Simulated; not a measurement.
PbF₂, one structure, two calculations

Cell: a structure deposited in the COD, ions relaxed with PBE at fixed cell.

```cif
data_PbF2
_symmetry_space_group_name_H-M 'Pnma'
_symmetry_Int_Tables_number 62
_cell_length_a 6.4269
_cell_length_b 3.8910
_cell_length_c 7.6357
_cell_angle_alpha 90.000
_cell_angle_beta 90.000
_cell_angle_gamma 90.000
loop_
_atom_site_label
_atom_site_type_symbol
_atom_site_symmetry_multiplicity
_atom_site_Wyckoff_symbol
_atom_site_fract_x
_atom_site_fract_y
_atom_site_fract_z
Pb Pb 4 c 0.7447 0.7500 0.1063
F5 F 4 c 0.1409 0.7500 0.0667
F9 F 4 c 0.5260 0.7500 0.8430
```

One atom of each set is listed.

First run. The numbers come from a DFT calculation (PBE, plane waves and PAW, scalar-relativistic, 420 eV cutoff, Γ-centred 4×6×3 k-points, Fermi–Dirac smearing 0.02 eV).

```csv
site,V_zz (10²¹ V/m²),η
Pb,-3.96,0.59
F5,-1.87,0.54
F9,-0.94,0.98
```

Second run. The same atoms and settings, except that the functional is r2SCAN and the cutoff is 500 eV.

**Question.** Given the first result, estimate the second.

**Answer.** 

```tsv
site	V_zz	η	change of V_zz
Pb	-4.11	0.58	-0.15
F5	-1.81	0.48	+0.06
F9	0.89	0.87	–
```

The largest change of V_zz along a kept axis is on Pb, from -3.96 to -4.11. In per cent, |V_zz| changes by +4 on Pb, -3 on F (all sites that start above 0.5, bar those whose gradient vanishes or changes sign or whose main axis turns by over 40°). On F9 the largest principal value lies along another axis in the second run, so the two V_zz can't be compared directly.

Spin–orbit coupling is left out, which by the program's warning shifts gradients at and beside heavy atoms such as Pb by some per cent, and by up to a factor of two.

Timing: of two timed runs behind this (inputs of 12 atoms), the shorter took 23 s of wall time and the longer 39 s, on one thread of Intel Xeon 6975P-C (Granite Rapids). Launch command: `dft run input.yaml --threads 1 --pin off --max-ram 2560MiB --backend cpu --events-out ev --progress --plain --runs-dir out`. The hosts were shared, and the program was a development build.
